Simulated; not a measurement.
# Two inputs for MgZn2P2O8

Cell: a Materials Project structure (computed, not necessarily an observed phase).

Space group P2_1/c (No. 14); a = 5.1342, b = 8.4071, c = 8.8388 Å, β = 120.06°.

| site | Wyckoff | site symmetry | x | y | z |
| --- | --- | --- | --- | --- | --- |
| Mg | 2a | -1 | 0.0000 | 0.0000 | 0.0000 |
| Zn | 4e | 1 | 0.0361 | 0.3617 | 0.1203 |
| P | 4e | 1 | 0.3372 | 0.6918 | 0.3009 |
| O11 | 4e | 1 | 0.6824 | 0.6999 | 0.3799 |
| O15 | 4e | 1 | 0.1820 | 0.8591 | 0.2428 |
| O19 | 4e | 1 | 0.2066 | 0.5791 | 0.1384 |
| O23 | 4e | 1 | 0.2584 | 0.6281 | 0.4362 |

One atom of each set is listed.

Reference run. All values are calculated (DFT, PBE, plane waves and PAW, scalar-relativistic, 420 eV cutoff, Γ-centred 5×3×3 k-points, Fermi–Dirac smearing 0.02 eV), not measured.

Q: The input is changed as follows: `crystal.lattice`: [[5.134165, 0.0, 0.0], [0.0, 8.407109, 0.0], [-4.427496, 0.0, 7.649959]] → [[4.107332, 0.0, 0.0], [0.0, 6.7256872, 0.0], [-3.5419968, 0.0, 6.1199672]]; `scf.max_iter`: not typed → 50. What happens to V_zz (10²¹ V/m²) and η?

A: 

```json
{"site": "Mg", "V_zz reference": "-2.13", "η reference": "0.22", "V_zz changed": "-5.96", "η changed": "0.17"}
{"site": "Zn", "V_zz reference": "4.42", "η reference": "0.47", "V_zz changed": "10.35", "η changed": "0.32"}
{"site": "P", "V_zz reference": "-1.02", "η reference": "0.69", "V_zz changed": "-2.14", "η changed": "0.97"}
{"site": "O11", "V_zz reference": "9.94", "η reference": "0.65", "V_zz changed": "2.98", "η changed": "0.16"}
{"site": "O15", "V_zz reference": "8.76", "η reference": "0.80", "V_zz changed": "3.15", "η changed": "0.34"}
{"site": "O19", "V_zz reference": "9.32", "η reference": "0.89", "V_zz changed": "2.91", "η changed": "0.67"}
{"site": "O23", "V_zz reference": "9.06", "η reference": "0.24", "V_zz changed": "-2.31", "η changed": "0.50"}
```

The largest change of V_zz along a kept axis is on O23, from 9.06 to -2.31. In per cent, |V_zz| changes by +180 on Mg, +134 on Zn, +109 on P (all sites that start above 0.5, bar those whose gradient vanishes or changes sign or whose main axis turns by over 40°). Where |V_zz| stays above 0.1 and the axes keep their order, η moves most on P, from 0.69 to 0.97. V_zz changes sign on O23 (axis turned by 15°). On O11, O19, O15 the largest principal value lies along another axis in the second run, so the two V_zz can't be compared directly. At these positions the changed run has forces up to 31.0 eV/Å, so its atoms aren't at their own equilibrium. Its pressure is 414 GPa, against 0 GPa in the reference run. SCF iterations: 8 and 9. The changed input holds a lattice far too small, so its numbers aren't properties of the crystal.

On the reference run: The largest force is 0.3 eV/Å, so the atoms aren't at the calculated equilibrium and relaxing them would move these values.

Of two timed runs behind this (inputs of 26 atoms), the shorter took 52 s of wall time and the longer 89 s, on one thread of Arm Neoverse V1. Launch command: `dft run input.yaml --threads 1 --pin off --max-ram 2560MiB --backend cpu --events-out ev --progress --plain --runs-dir out`. The hosts were shared with other jobs. The program was a development build.
